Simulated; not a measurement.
# Al2Cu polymorphs, one row open

Computed with DFT PBE, scalar-relativistic, plane waves, PAW. Settings: cutoff 420 eV, Γ-centred meshes spaced at most about 0.3 Å⁻¹, and about 0.25 Å⁻¹ or finer for metals (2π included), Gaussian smearing. No spin polarisation.

All energies are static (0 K, no zero-point motion). Rows are sorted by volume; energies count from the lowest form computed. Coordination counts all near atoms (those within 1.25 times the shortest distance at each site; a plus sign parts nearer from farther groups; a slash parts the counts of unlike sites). The table shows 5 of 19 forms computed.

```tsv
row	form	source	atoms	coordination	V (Å³/atom)	gap on mesh (eV)	ΔE (meV/atom)
1	P2/m	invented	3	Al 10, Cu 12	15.2	0	78
2	P-3m1	invented	3	Al 3+8, Cu 6+2	15.3	0	219
3	fluorite type, Fm-3m	Materials Project, symmetry changed	3	Al 4+6, Cu 8	16.1	0	0
4	P4/mmm	Materials Project	3	Al 4+6, Cu 8+2	16.3	0	?
5	P6/mmm	invented	6	Al 6/10, Cu 6+3	17.4	0	330
```

The cell of row 4:

```
CELL_PARAMETERS angstrom
4.13355 0.00000 0.00000
0.00000 4.13355 0.00000
0.00000 0.00000 2.86928
ATOMIC_POSITIONS crystal
Al 0.50000 0.00000 0.50000
Al 0.00000 0.50000 0.50000
Cu 0.00000 0.00000 0.00000
```

Question: How far above the lowest form does the open row lie?

Answer: 156 meV/atom, which puts it above row 1 and below row 2. Counting all near atoms, row 4 has Al 4+6, Cu 8+2 and the lowest form (row 3) has Al 4+6, Cu 8.

The Crystallography Open Database (COD) lists a cell that the form in I4/mcm (No. 140) matches; that form lies 23 meV/atom higher at this level, which the functional's error, temperature or pressure may reverse in nature.

Cells relaxed within their symmetry can be saddle points. Some structure types and database cells were kept out of the candidates from the start, so a known form may be missing.

The open row and the fluorite-type ground form are two ways of filling half the cubes of a nearly simple cubic Al lattice with Cu. Each Cu keeps eight Al neighbours in both, so the 156 meV/atom between them doesn't come from a loss of nearest Al–Cu contacts. In fluorite the filled cubes share only edges, and Cu surrounds Al tetrahedrally. In the P4/mmm form they share faces along c, which puts Cu atoms 2.86928 Å apart and the four Cu around each Al in one plane. The penalty probably reflects both the less even distribution of Cu and the poorer directional Al–Cu bonding. Packing density alone doesn't set the order, since the densest form listed isn't the lowest.

The I4/mcm form is the equilibrium θ phase, whereas the fluorite arrangement is closely related to the metastable θ′ precipitate in Al–Cu alloys. Their inverted order here is plausible for static energies, because vibrational entropy is known to favour θ on heating. The preference for θ′ in age-hardened alloys also depends on its coherent interfaces with the Al matrix, which bulk energies can't capture.
